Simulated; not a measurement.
AlCu: a faulty run and its cure

Someone meant to compute AlCu with PBE, plane waves and PAW and wrote this input.

```yaml
crystal:
  lattice:
    - [6.0326693261, -2.0525, 0.0]
    - [6.0326693261, 2.0525, 0.0]
    - [-3.9605040429, 0.0, 5.6660371475]
  atoms:
    - { symbol: Al, position: [0.5, 0.5, 0.5] }
    - { symbol: Al, position: [0.155, 0.155, 0.853] }
    - { symbol: Al, position: [0.845, 0.845, 0.147] }
    - { symbol: Al, position: [0.382, 0.382, 0.777] }
    - { symbol: Al, position: [0.618, 0.618, 0.223] }
    - { symbol: Cu, position: [0.0, 0.0, 0.0] }
    - { symbol: Cu, position: [0.256, 0.256, 0.272] }
    - { symbol: Cu, position: [0.744, 0.744, 0.728] }
    - { symbol: Cu, position: [0.109, 0.109, 0.446] }
    - { symbol: Cu, position: [0.891, 0.891, 0.554] }
basis:
  ecutwfc: 110
kpoints:
  mp_grid: { grid: [10, 10, 10] }
hamiltonian:
  xc: pbe
scf:
  occupations: { method: gaussian, width: 0.1 }
  max_iter: 50
output:
  forces: true
  stress: true
  eigenvalues: true
```

Command:

```bash
dft run input.yaml --threads 2 --pin off --max-ram 5120MiB --backend cpu --events-out ev --progress --plain --runs-dir out
```

From the log (HF is the Harris–Foulkes energy, dr2 the density residual in eV):

```text
Warning: basis.ecutwfc = 110 eV is below the records' recommended 420 eV, and the density's cutoff is lower with it unless basis.ecutrho_ratio is high enough to keep the records' density cutoff: compare with a run at a higher cutoff
Pseudopotential: Al, paw, valence charge 3, recommended cutoff 420 eV (normal)
Pseudopotential: Cu, paw, valence charge 19, recommended cutoff 420 eV (normal)
Crystal: 10 atoms, lattice volume = 140.314 Å³
Basis set: ecut = 110 eV, 367 PW (Γ), exchange–correlation on 48×48×48 points (8 copies of the dense FFT grid, shifted against one another)
Bands: 66, of which v1, the nominal top of the filled ones, is band 55 counted from 1 (54 counted from 0)
Symmetry: 4 space group operations
Space group: C2/m (ITA 12), of the structure as read, at distance tolerance 5.2e-5 Å
k-points: 282 of 1000
Initial density: superposition of atomic densities, corrected by the library's trained network
SCF iter   1: HF=-34814.716215 eV  Δρ=1.60e0  dr2=2.07e3
SCF iter   2: HF=-34060.951897 eV  Δρ=6.39e-1  dr2=3.22e2
SCF iter   3: HF=-33940.265365 eV  Δρ=1.89e-1  dr2=4.00e1
SCF iter   4: HF=-33925.624848 eV  Δρ=7.99e-2  dr2=6.67e0
   ...
SCF iter  10: HF=-33922.291145 eV  Δρ=2.61e-5  dr2=1.00e-6
SCF iter  11: HF=-33922.291145 eV  Δρ=6.76e-6  dr2=1.07e-7
SCF iter  12: F=-33922.291145 eV  HF=-33922.291145 eV  Δρ=1.18e-6  dr2=2.73e-9
SCF 1 converged in 12 iterations: F = -33922.291145 eV  dr2 = 2.73e-9
SCF converged after 12 iterations
Free energy (F): -33922.291145 eV
E sigma→0 (E₀):  -33922.283960 eV
Entropy (-TS):   -0.014369 eV (-1.437 meV/atom)
Fermi energy:    12.804668 eV
--- Forces (eV/Å), atoms counted from 1 ---
  atom   1  Al     0.00000000     0.00000000     0.00000000
  atom   2  Al    -0.40249094    -0.00000000     0.49192878
  atom   3  Al     0.40249094     0.00000000    -0.49192878
  atom   4  Al    -0.07658369     0.00000000    -0.05836866
  atom   5  Al     0.07658369    -0.00000000     0.05836866
  atom   6  Cu     0.00000000     0.00000000    -0.00000000
  atom   7  Cu    -0.60351468     0.00000000    -0.90549779
  atom   8  Cu     0.60351468    -0.00000000     0.90549779
  atom   9  Cu     0.09139208     0.00000000    -0.86818674
  atom  10  Cu    -0.09139208    -0.00000000     0.86818674
--- Stress (GPa, compression-positive) ---
       -1.302233      -0.000000       3.544370
       -0.000000       7.545765      -0.000000
        3.544369      -0.000000      -7.370169
  P = ⅓ Tr σ = -0.3755 GPa (-3.755 kbar)
```

Question: The run finished without an error. What is wrong all the same?

Answer: The fault is a cutoff far under the potentials' need. The plane waves can't represent the pseudo-wavefunctions. The cure is the recommended cutoff.

Mended input, as a difference (which also takes the iteration limit of the reference run):

```diff
 basis:
-  ecutwfc: 110
+  ecutwfc: 420
 scf:
-  max_iter: 50
```

The mended run converges, with a pressure of 0.67 GPa, a largest force of 0.591 eV/Å. The faulty run's energy lay 189 eV per atom higher.

Time of the mended run: 44 s on 2 threads of Intel(R) Xeon(R) 6975P-C (Granite Rapids), on a shared host, peak memory 1.7 GiB.